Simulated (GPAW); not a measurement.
Crystal: NbB2.

```
Nb B
1.0
     3.08600    0.00000    0.00000
    -1.54300    2.67255    0.00000
     0.00000    0.00000    3.30600
Nb B
1 2
Direct
  0.00000 0.00000 0.00000
  0.66667 0.33333 0.50000
  0.33333 0.66667 0.50000
```

Base run:

* Program: GPAW 26.7.0
* Functional: LDA
* Potentials or basis: the program's PAW data sets (release 1.2.1) made for this functional
* Cutoff: 800 eV
* Basis: pw
* k mesh: 10 × 10 × 8
* Occupations: fermi-dirac, width 0.05 eV
* Spin: no spin polarisation

Its results: pressure -6.7 GPa.

Q: The run is repeated on the same cell with these changes: potentials or basis from the program's PAW data sets (release 1.2.1) made for this functional to JTH PAW 2.0, LDA. What comes out?

A: Pressure -5.6 GPa.

Caveats: the program truncates these outside data sets (some runs).

Not every run made on this cell is shown here.

Of two timed runs behind this (LDA band structure; inputs of 3 atoms), the shorter needed 81 s of wall time and the longer 85 s, on one thread of Arm Neoverse V1. The hosts were shared with other jobs.
